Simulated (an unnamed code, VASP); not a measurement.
Two plane-wave programs on InP

```
CELL_PARAMETERS angstrom
-0.02931 2.93050 2.93050
2.93050 -0.02931 2.93050
2.90119 2.90119 0.00000
ATOMIC_POSITIONS crystal
In 0.00000 0.00000 0.00000
P 0.75000 0.75000 0.75000
```

Change from the starting cell: strain -0.0200 x Voigt [0, 0, 0, 0, 0, 1], atoms carried along.

Alike in both runs: task single point; functional PBE; k mesh 8 × 8 × 8; occupations gaussian, width 0.05 eV; no spin polarisation.

|  | VASP | unnamed code |
| --- | --- | --- |
| version | VASP 6.6.1 | unnamed code |
| potentials or method | VASP PAW PBE potentials, release 64 (In_d, P) | scalar-relativistic, plane waves, PAW |
| plane-wave cutoff (eV) | 520 | 420 |
| valence electrons in the cell | 18 | 18 |

VASP gave:

| Property | Result |
| --- | --- |
| gap on the k mesh at the Fermi level (eV) | 0.68 |
| least direct gap on the mesh (eV) | 0.68 |
| pressure (GPa) | 3.3 |
| largest component of the traceless stress (GPa) | 1.45 |
| rms of the force components (eV/Å) | 0.101 |

Q: What did the unnamed code give for the same quantities?

A: gap on the k mesh at the Fermi level (eV): 0.68; least direct gap on the mesh (eV): 0.68; pressure (GPa): 3.4; largest component of the traceless stress (GPa): 1.45; rms of the force components (eV/Å): 0.102.

Atom by atom the forces differ by 0.001 eV/Å (rms over components). With one functional, cell and mesh, what is left measures potentials, basis and numerics.

Caveats: spin-orbit coupling is left out, which moves the levels of the heavy elements.

Time and hardware:

- unnamed code: 7.1 s of wall time on 1 thread of an Arm Neoverse V1, started by `dft run input.yaml --threads 1 --pin off --max-ram 2560MiB --backend cpu --events-out ev --progress --plain --runs-dir out`.

Each run was timed once on a host shared with other jobs, which can slow it. A run may also have computed things that aren't shown. The unnamed code was a development build.
